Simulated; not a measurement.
ZnS with Br replacing S: Gradients around a point defect

Defect: Br replacing S, cell charge +1, 32 atoms; a supercell of ZnS (wurtzite type, P6_3mc) built from an entry of the Crystallography Open Database (COD), with the ions relaxed around the defect (PBE).

Space group P3m1 (No. 156); a = 7.6220, c = 12.4680 Å, γ = 120.00°.

```csv
site,Wyckoff,site symmetry,x,y,z
Zn1,1a,3m.,0.0000,0.0000,0.9743
Zn2,1a,3m.,0.0000,0.0000,0.5037
Zn3,3d,.m.,0.9979,0.4989,0.0004
Zn4,3d,.m.,0.9981,0.4990,0.5055
Zn9,3d,.m.,0.1827,0.8173,0.2605
Zn10,3d,.m.,0.1676,0.8324,0.7500
Zn15,1c,3m.,0.6667,0.3333,0.2578
Zn16,1c,3m.,0.6667,0.3333,0.7527
Br,1a,3m.,0.0000,0.0000,0.1874
S18,1a,3m.,0.0000,0.0000,0.6904
S19,3d,.m.,0.9962,0.4981,0.1886
S20,3d,.m.,0.9988,0.4994,0.6909
S25,3d,.m.,0.1671,0.8329,0.4427
S26,3d,.m.,0.1691,0.8309,0.9385
S31,1c,3m.,0.6667,0.3333,0.4420
S32,1c,3m.,0.6667,0.3333,0.9402
```

One atom of each set is listed.

Level of theory: DFT, PBE, plane waves and PAW, scalar-relativistic, 420 eV cutoff, Γ-centred 3×3×2 k-points, Fermi–Dirac smearing 0.01 eV, cell charge +1.

V_zz is the principal component of the electric field gradient with the largest magnitude, η = (V_xx − V_yy)/V_zz and C_Q = eQV_zz/h.

Moments used: Q(79Br) = 308.7 mb; Q(67Zn) = 122.0 mb; Q(33S) = -69.40 mb.

The last gradient column comes from a run on the pure host: its own cell of 4 atoms at the same lattice, PBE, 10×10×6 k-points, ions relaxed with PBE. Small differences can come from the two k-meshes.

Problem. What gradients do the nuclei at and around the defect feel?

Solution. The run is not spin-polarised.

```tsv
site	atoms alike	distance (Å)	V_zz (10²¹ V/m²)	η	C_Q (MHz)	V_zz (η) in the pure host
Br	1	0.00	-1.40	0.00	-10.4	S 0.19 (0.00)
Zn9	3	2.58	8.39	0.12	24.8	0.022 (0.00)
Zn1	1	2.66	10.18	0.00	30.0	0.022 (0.00)
S19	3	3.81	1.56	0.39	-2.62	0.19 (0.00)
S26	3	3.82	1.46	0.44	-2.46	0.19 (0.00)
S25	3	3.87	1.76	0.08	-2.96	0.19 (0.00)
Zn2	1	3.94	-0.49	0.00	-1.43	0.022 (0.00)
Zn3	3	4.47	0.97	0.78	2.87	0.022 (0.00)
Zn15	1	4.49	-1.69	0.00	-4.97	0.022 (0.00)
S32	1	5.37	-0.32	0.00	0.529	0.19 (0.00)
S31	1	5.43	0.83	0.00	-1.39	0.19 (0.00)
Zn4	3	5.50	-0.84	0.70	-2.47	0.022 (0.00)
Zn16	1	6.98	0.46	0.00	1.34	0.022 (0.00)
S20	3	7.27	0.26	0.27	-0.428	0.19 (0.00)
```

The nearest sites are listed, then the nearest (where missing) and the farthest of each element: 14 of 16 sites, with |V_zz| up to 0.99 on the others.

Against the pure host, among the host's own atoms, the gradient tensor moves most on Zn1 at 2.66 Å, by 10.16 along its most changed direction (V_zz from 0.022 to 10.18); on S20, the farthest listed (7.27 Å), it moves by 0.08. On S19 and S26 the largest value lies along another axis than in the host, so the two V_zz can't be compared directly. On S32 the defect's part outweighs the host's, and V_zz turns sign along the same axis.

The impurity has 4 Zn at 2.58–2.66 Å.

The defect repeats with the cell of 32 atoms, so it feels its images. S19, Zn3, Zn15, S32, S31, Zn4 and Zn16 and others lie about as near to a second image as to the first, so V_zz and η there (zeros too) aren't those beside a lone defect. The relaxation keeps the site symmetry 3m of the start, so the impurity can move only along its axis; a start off the site could end lower. A uniform background compensates the cell's charge.

The relaxation (6 steps) took 6.4 min of wall time (6.4 min of CPU time) and 1.4 GiB at its peak, on 1 thread of Arm Neoverse V2 (aarch64; 8 cores open to the job, memory cap 3.0 GiB, no GPU), a shared host with a load of 0.3 a core.
